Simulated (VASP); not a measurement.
# MgS (F-43m) in VASP: a series of runs, part 2 of 2

VASP 6.6.1. The steps go on from the part before.

### 3 Single point, LDA

INCAR reads:

```
  ADDGRID = False
  ALGO = Normal
  EDIFF = 1E-6
  ENCUT = 450
  GGA = CA
  ISIF = 2
  ISMEAR = -5
  LASPH = True
  LCHARG = False
  LREAL = False
  LWAVE = False
  NELM = 100
  PREC = Accurate
  SIGMA = 0.05
```

KPOINTS reads:

```
k-points
0
Gamma
  10 10 10
```

POSCAR reads:

```
MgS
1.0
    0.0000000000      2.8331200468      2.8331200468
    2.8331200468      0.0000000000      2.8331200468
    2.8331200468      2.8331200468      0.0000000000
S Mg
1 1
Direct
    0.2346630000      0.2748010000      0.2357280000
   -0.0216520000      0.0237760000     -0.0317750000
```

Potentials or basis: VASP PAW LDA potentials, release 64 (S, Mg).

Started as:

```console
cat potpaw_LDA.64/S/POTCAR potpaw_LDA.64/Mg/POTCAR > POTCAR
mpirun -np 1 vasp_std > vasp.out
```

OUTCAR:

```text
EDIFF = 1E-6
   ENCUT = 450
   GGA = CA
   ISIF = 2
   ISMEAR = -5
   LASPH = True
   LREAL = False
   NELM = 100
   PREC = Accurate

 Found    504 irreducible k-points:

 Following reciprocal coordinates:
            Coordinates               Weight
  0.000000  0.000000  0.000000      1.000000
  0.100000  0.000000  0.000000      2.000000
  0.000000  0.100000  0.000000      2.000000
  0.000000  0.000000  0.100000      2.000000
  0.100000  0.100000  0.100000      2.000000
  0.200000  0.000000  0.000000      2.000000
   k-points           NKPTS =    504   k-points in BZ     NKDIM =    504   number of bands    NBANDS=      8
   number of dos      NEDOS =    301   number of ions     NIONS =      2
   total plane-waves  NPLWV =  21952
   dimension x,y,z NGX =    28 NGY =   28 NGZ =   28
   dimension x,y,z NGXF=    56 NGYF=   56 NGZF=   56
   ions per type =               1   1
   NGX,Y,Z   is equivalent  to a cutoff of  11.62, 11.62, 11.62 a.u.
   NGXF,Y,Z  is equivalent  to a cutoff of  23.24, 23.24, 23.24 a.u.
 SYSTEM =  unknown system
   PREC   = accura    normal or accurate (medium, high low for compatibility)
   ISTART =      0    job   : 0-new  1-cont  2-samecut
   ICHARG =      2    charge: 1-file 2-atom 10-const
   ISPIN  =      1    spin polarized calculation?
   LNONCOLLINEAR =      F non collinear calculations
   LSORBIT =      F    spin-orbit coupling
   LASPH  =      T    aspherical Exc in radial PAW
   ENCUT  =  450.0 eV  33.07 Ry    5.75 a.u.   6.93  6.93  6.93*2*pi/ulx,y,z
   NELM   =    100;   NELMIN=  2; NELMDL= -5     # of ELM steps
   EDIFF  = 0.1E-05   stopping-criterion for ELM
   LREAL  =      F    real-space projection
   EDIFFG = 0.1E-04   stopping-criterion for IOM
   NSW    =      0    number of steps for IOM
   IBRION =     -1    ionic relax: 0-MD 1-quasi-New 2-CG
   NFREE  =      0    steps in history (QN), initial steepest desc. (CG)
   ISIF   =      2    stress and relaxation
   ISYM   =      2    0-nonsym 1-usesym 2-fastsym
   POTIM  = 0.5000    time-step for ionic-motion
   TEBEG  =    0.0;   TEEND  =   0.0 temperature during run
   PSTRESS=    0.0 pullay stress
   NELECT =       8.0000    total number of electrons
   NUPDOWN=      -1.0000    fix difference up-down
   EMIN   =  10.00;   EMAX   =-10.00  energy-range for DOS
   EFERMI =   0.00;   METHOD = LEGACY
   ISMEAR =    -5;   SIGMA  =   0.05  broadening in eV -4-tet -1-fermi 0-gaus
   EFERMI_NEDOS =   21; number of points for ismear=-14 and -15
   IALGO  =     38    algorithm
   IMIX   =      4    mixing-type and parameters
     AMIX     =   0.40;   BMIX     =  1.00
     AMIX_MAG =   1.60;   BMIX_MAG =  1.00
  volume/ion in A,a.u.               =      22.74       153.46
  Fermi-wavevector in a.u.,A,eV,Ry     =   0.917269  1.733386 11.447692  0.841382
  Thomas-Fermi vector in A             =   2.042218
   LORBIT       =      0    0 simple, 1 ext, 2 COOP (PROOUT), +10 PAW based schemes
   GGA     = CA    functional components
   LHFCALC =     F    Hartree Fock is set to
   AEXX    =    0.0000 exact exchange contribution
   IVDW    =     0    specifies the selected vdW correction
   LEPSILON=     F    determine dielectric tensor
   LRPA    =     F    only Hartree local field effects (RPA)
 non-spin polarized calculation
 Fermi weights with tetrahedron method with Bloechl corrections
  energy-cutoff  :      450.00
  volume of cell :       45.48
 maximum number of plane-waves:       998
   NGX = 13   NGY = 13   NGZ = 13

 number of electron       8.0000000 magnetization

 Free energy of the ion-electron system (eV)
  ---------------------------------------------------
  ext. energy  EPLUGINS =         0.00000000
  ---------------------------------------------------
  free energy    TOTEN  =        -9.35857907 eV

  energy without entropy =       -9.35857907  energy(sigma->0) =       -9.35857907

 E-fermi :   1.0186     XC(G=0):  -8.7522

 val. band max:        0.9989357614   @ k =   0.0000   0.0000   0.0000
 cond. band min:       4.0585926741   @ k =   0.0000   0.0000   0.0000
 fundamental gap:      3.0596569127
 Fermi energy:         1.0186226230

 k-point     1 :       0.0000    0.0000    0.0000
  band No.  band energies     occupation
      1     -10.3530      2.00000
      2       0.7809      2.00000
      3       0.8546      2.00000
      4       0.9989      2.00000
      5       4.0586      0.00000
      6       8.6340      0.00000
      7       8.6393      0.00000
      8       8.6602      0.00000

 k-point     2 :       0.1000    0.0000    0.0000
  band No.  band energies     occupation
      1     -10.2951      2.00000
      2       0.3534      2.00000
      3       0.7731      2.00000
      4       0.9487      2.00000
      5       4.5325      0.00000
      6       8.4846      0.00000
      7       8.7548      0.00000
      8       8.8014      0.00000

 k-point     3 :       0.0000    0.1000    0.0000
  band No.  band energies     occupation
      1     -10.2952      2.00000
      2       0.3760      2.00000
      3       0.7554      2.00000
      4       0.9415      2.00000
      5       4.5348      0.00000
      6       8.4800      0.00000
      7       8.7565      0.00000
      8       8.7981      0.00000

 k-point     4 :       0.0000    0.0000    0.1000
  band No.  band energies     occupation
      1     -10.2947      2.00000
      2       0.3094      2.00000
      3       0.8169      2.00000
      4       0.9540      2.00000
      5       4.5276      0.00000
      6       8.5026      0.00000
      7       8.7662      0.00000
      8       8.7849      0.00000

 k-point     5 :       0.1000    0.1000    0.1000
  band No.  band energies     occupation
      1     -10.2960      2.00000
      2       0.4906      2.00000
      3       0.7498      2.00000
      4       0.8206      2.00000
      5       4.5459      0.00000
      6       8.4893      0.00000
      7       8.7404      0.00000
      8       8.7728      0.00000

 k-point     6 :       0.2000    0.0000    0.0000
  band No.  band energies     occupation
      1     -10.1360      2.00000
      2      -0.5832      2.00000
      3       0.6826      2.00000
      4       0.8554      2.00000
      5       5.3263      0.00000
      6       8.3508      0.00000
      7       8.8736      0.00000
      8       9.0036      0.00000

 [... further k-points ...]

------------------------ aborting loop because EDIFF is reached ----------------------------------------

  FORCE on cell =-STRESS in cart. coord.  units (eV):
  Direction    XX          YY          ZZ          XY          YZ          ZX
  --------------------------------------------------------------------------------------
  -------------------------------------------------------------------------------------
  Total       -0.6697935     -0.6864114     -0.6479658     -0.0617544     -0.2712706     -0.3585186
  in kB      -23.5953604    -24.1807722    -22.8264149     -2.1754731     -9.5562689    -12.6298269
  external PRESSURE =     -23.5341825 kB  Pullay stress =       0.0000000 kB

 VOLUME and BASIS-vectors are now :
 -----------------------------------------------------------------------------
  energy-cutoff  :      450.00
  volume of cell :       45.48
      direct lattice vectors                 reciprocal lattice vectors
     0.000000000  2.833120047  2.833120047    -0.176483874  0.176483874  0.176483874
     2.833120047  0.000000000  2.833120047     0.176483874 -0.176483874  0.176483874
     2.833120047  2.833120047  0.000000000     0.176483874  0.176483874 -0.176483874

 POSITION                                       TOTAL-FORCE (eV/Angst)
 -----------------------------------------------------------------------------------
      1.44639      1.33267      1.44337        -0.256711     -0.341062     -0.046462
      2.81046      5.51487      2.83914         0.256711      0.341062      0.046462
 -----------------------------------------------------------------------------------
    total drift:                                0.000022      0.000053      0.000009

  FREE ENERGIE OF THE ION-ELECTRON SYSTEM (eV)
  ---------------------------------------------------
  free  energy   TOTEN  =        -9.3585790749 eV

  energy  without entropy=       -9.3585790749  energy(sigma->0) =       -9.35857907
```

Wall time 57 s (1 thread of Intel Xeon Platinum 8559C (Emerald Rapids), shared host); peak memory 0.29 GiB.

These settings aren't checked as converged: the numbers below hold their error.

Results:

- Free energy: -9.3586 eV
- Pressure: -2.4 GPa
- Largest force: 0.429 eV/Å
- Band gap on the k mesh: 3.06 eV, direct

### 4 Single point, LDA

INCAR: that of step 3 with these lines changed.

```diff
@@ -3,6 +3,6 @@
   EDIFF = 1E-6
-  ENCUT = 450
+  ENCUT = 550
   GGA = CA
   ISIF = 2
-  ISMEAR = -5
+  ISMEAR = 0
   LASPH = True
```

KPOINTS is that of step 3.

POSCAR reads:

```
MgS
1.0
    0.0000000000      2.8331200468      2.8331200468
    2.8331200468      0.0000000000      2.8331200468
    2.8331200468      2.8331200468      0.0000000000
S Mg
1 1
Direct
    0.2500000000      0.2500000000      0.2500000000
    0.0000000000      0.0000000000      0.0000000000
```

Started as:

```console
cat potpaw_LDA.64/S/POTCAR potpaw_LDA.64/Mg/POTCAR > POTCAR
mpirun -np 1 vasp_std > vasp.out
```

It took 17 s on 1 thread of Intel Xeon Platinum 8559C (Emerald Rapids), shared host; peak memory 0.16 GiB.

The run converged, but some of its settings lie outside the range that counts as converged, so its numbers aren't taken as properties of the crystal.

What came out:

| Item | Value |
| --- | --- |
| Free energy | -9.3783 eV |
| Pressure | -2.5 GPa |
| Band gap on the k mesh | 3.18 eV, direct |

### 5 Single point, LDA

INCAR is that of step 4.

KPOINTS is that of step 4.

POSCAR reads:

```
MgS
1.0
    0.0000000000      2.8331200468      2.8331200468
    2.8331200468      0.0000000000      2.8331200468
    2.8331200468      2.8331200468      0.0000000000
S Mg
1 1
Direct
    0.2346630000      0.2748010000      0.2357280000
   -0.0216520000      0.0237760000     -0.0317750000
```

Started as:

```console
cat potpaw_LDA.64/S/POTCAR potpaw_LDA.64/Mg/POTCAR > POTCAR
mpirun -np 1 vasp_std > vasp.out
```

It took 99 s on 1 thread of Intel Xeon Platinum 8559C (Emerald Rapids), shared host; peak memory 0.35 GiB.

The run converged, but some of its settings lie outside the range that counts as converged, so its numbers aren't taken as properties of the crystal.

What came out:

| Property | Result |
| --- | --- |
| Free energy | -9.3590 eV |
| Pressure | -2.3 GPa |
| Largest force | 0.429 eV/Å |
| Band gap on the k mesh | 3.06 eV, direct |

### 6 Single point, LDA

INCAR: that of step 5 with these lines changed.

```diff
@@ -12,3 +12,3 @@
   NELM = 100
-  PREC = Accurate
+  PREC = Low
   SIGMA = 0.05
```

KPOINTS is that of step 5.

POSCAR reads:

```
MgS
1.0
    0.0000000000      2.8331200468      2.8331200468
    2.8331200468      0.0000000000      2.8331200468
    2.8331200468      2.8331200468      0.0000000000
S Mg
1 1
Direct
    0.2500000000      0.2500000000      0.2500000000
    0.0000000000      0.0000000000      0.0000000000
```

Potentials or basis: VASP PAW LDA potentials, release 64 (S, Mg).

Started as:

```console
cat potpaw_LDA.64/S/POTCAR potpaw_LDA.64/Mg/POTCAR > POTCAR
mpirun -np 1 vasp_std > vasp.out
```

OUTCAR:

```text
EDIFF = 1E-6
   ENCUT = 550
   GGA = CA
   ISIF = 2
   ISMEAR = 0
   LASPH = True
   LREAL = False
   NELM = 100
   PREC = Low

 Found     47 irreducible k-points:

 Following reciprocal coordinates:
            Coordinates               Weight
  0.000000  0.000000  0.000000      1.000000
  0.100000  0.000000  0.000000      8.000000
  0.200000  0.000000  0.000000      8.000000
  0.300000  0.000000  0.000000      8.000000
  0.400000  0.000000  0.000000      8.000000
[... 140 lines left out ...]

 [... further k-points ...]

------------------------ aborting loop because EDIFF is reached ----------------------------------------

  FORCE on cell =-STRESS in cart. coord.  units (eV):
  Direction    XX          YY          ZZ          XY          YZ          ZX
  --------------------------------------------------------------------------------------
  -------------------------------------------------------------------------------------
  Total       -0.7130247     -0.7130247     -0.7130247      0.0000000     -0.0000000      0.0000000
  in kB      -25.1183006    -25.1183006    -25.1183006      0.0000000     -0.0000000      0.0000000
  external PRESSURE =     -25.1183006 kB  Pullay stress =       0.0000000 kB

 VOLUME and BASIS-vectors are now :
 -----------------------------------------------------------------------------
  energy-cutoff  :      550.00
  volume of cell :       45.48
      direct lattice vectors                 reciprocal lattice vectors
     0.000000000  2.833120047  2.833120047    -0.176483874  0.176483874  0.176483874
     2.833120047  0.000000000  2.833120047     0.176483874 -0.176483874  0.176483874
     2.833120047  2.833120047  0.000000000     0.176483874  0.176483874 -0.176483874

 POSITION                                       TOTAL-FORCE (eV/Angst)
 -----------------------------------------------------------------------------------
      1.41656      1.41656      1.41656         0.000000      0.000000      0.000000
      0.00000      0.00000      0.00000        -0.000000     -0.000000     -0.000000
 -----------------------------------------------------------------------------------
    total drift:                               -0.000000     -0.000000     -0.000001

  FREE ENERGIE OF THE ION-ELECTRON SYSTEM (eV)
  ---------------------------------------------------
  free  energy   TOTEN  =        -9.3781513424 eV

  energy  without entropy=       -9.3781513424  energy(sigma->0) =       -9.37815134
```

It used 6 s of CPU time on 1 thread of Intel(R) Xeon(R) Platinum 8559C (Emerald Rapids), with other jobs on the host, which was overloaded at the time.

These settings aren't checked as converged: the numbers below hold their error.

What came out:

* Free energy: -9.3782 eV
* Pressure: -2.5 GPa
* Band gap on the k mesh: 3.18 eV, direct

### 7 For comparison

An earlier run on the cell as given: functional PBEsol; potentials or basis VASP PAW PBE potentials, release 64 (S, Mg); cutoff 520 eV; k mesh 8 × 8 × 8; occupations fermi-dirac, width 0.05 eV; no spin polarisation.

- Pressure: -0.5 GPa
- Band gap on the k mesh: 3.29 eV, direct
